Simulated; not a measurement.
Input and command of a plane-wave DFT calculation:

```yaml
crystal:
  lattice:
    - [3.9756107077, 0.0, 0.0]
    - [0.0, 3.9756107077, 0.0]
    - [0.0, 0.0, 3.9756107077]
  atoms:
    - { symbol: Ca, position: [0.0, 0.0, 0.0] }
    - { symbol: Cd, position: [0.5, 0.5, 0.5] }
basis:
  ecutwfc: 420
kpoints:
  mp_grid: { grid: [12, 12, 12] }
hamiltonian:
  xc: lda
scf:
  occupations: { method: gaussian, width: 0.1 }
output:
  forces: true
  stress: true
  eigenvalues: true
```

```bash
dft run input.yaml --threads 1 --pin off --max-ram 1331MiB --backend cpu --events-out ev --progress --plain --runs-dir out
```

Processor: Arm Neoverse N1, 1 thread, on a host shared with other jobs.

Task: Estimate time, memory and problem size.

Result: About 8.4 s on 1 thread of Arm Neoverse N1, with other jobs on the host, peak memory 0.37 GiB. It solves 19 bands at 84 k points (the mesh reduced by the symmetry that the task leaves, which can be less than the crystal's) with about 1237 plane waves, in 6 SCF iterations.
